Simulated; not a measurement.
## HgTe (Cmcm), comparing deformations

Method: DFT PBE, scalar-relativistic, plane waves, PAW. The runs took a 420 eV cutoff, a Γ-centred 10×10×8 mesh and Gaussian smearing (0.15 eV). Spin–orbit coupling is left out, which can shift energies with elements as heavy as these. No spin polarisation. Energies are free energies at this smearing, counted from the undisturbed cell; pressure is positive in compression.

Reference structure (relaxed at this level; this form isn't the usual structure):

```yaml
crystal:
  lattice:
    - [2.96643, -3.47839, 0.00000]
    - [2.96643, 3.47839, 0.00000]
    - [0.00000, 0.00000, 5.87818]
  atoms:
    - { symbol: Hg, position: [0.33194, 0.66806, 0.75000] }
    - { symbol: Hg, position: [0.66806, 0.33194, 0.25000] }
    - { symbol: Te, position: [0.77075, 0.22925, 0.75000] }
    - { symbol: Te, position: [0.22925, 0.77075, 0.25000] }
```

The cell is strained by ε times a Voigt pattern (xx, yy, zz, yz, xz, xy; engineering shear) with fractional coordinates fixed. τ = (1/V0) dE/dε comes from the stress tensor. Of each scan, only the three points used here are listed.

| pattern | ε | τ (GPa) |
| --- | --- | --- |
| (1, -1, 0, 0, 0, 0) | -0.0250 | -2.78 |
| (1, -1, 0, 0, 0, 0) | 0.0000 | -0.03 |
| (1, -1, 0, 0, 0, 0) | 0.0250 | 2.06 |
| (0, 0, 0, 0, 1, 0) | -0.0150 | -0.213 |
| (0, 0, 0, 0, 1, 0) | 0.0000 | 0.000 |
| (0, 0, 0, 0, 1, 0) | 0.0075 | 0.106 |

**Question.** Which constants do the scans give, and which deformation costs least for the same size of strain tensor?

**Answer.** The slope dτ/dε at zero (parabola through three points) is pᵀCp: (1, -1, 0, 0, 0, 0) gives C11 + C22 − 2 C12 = 97 GPa; (0, 0, 0, 0, 1, 0) gives C55 = 14.2 GPa. The size of the strain tensor, ε:ε, is ε² times 2.0, 0.5. Per unit of it the stiffnesses are 48, 28.4 GPa, so (0, 0, 0, 0, 1, 0) is the softest of these: at ε:ε = (1 %)² the quadratic term costs 0.27 meV/atom against 0.46 for the stiffest. These are clamped-ion values.

Forces appear on the atoms along this scan, and letting them relax would lower the energy and soften the response. In a metal these slopes depend on the k mesh and the smearing.

Time and hardware: 18 of the runs behind this (PBE single point; inputs of 4 atoms) took 9.6 to 27 s of wall time each (median 15 s), on one thread of AMD EPYC 9R45 (Zen 5). Launch command: `dft run input.yaml --threads 1 --pin off --max-ram 2560MiB --backend cpu --events-out ev --progress --plain --runs-dir out`. The hosts were shared with other jobs. The program was a development build.
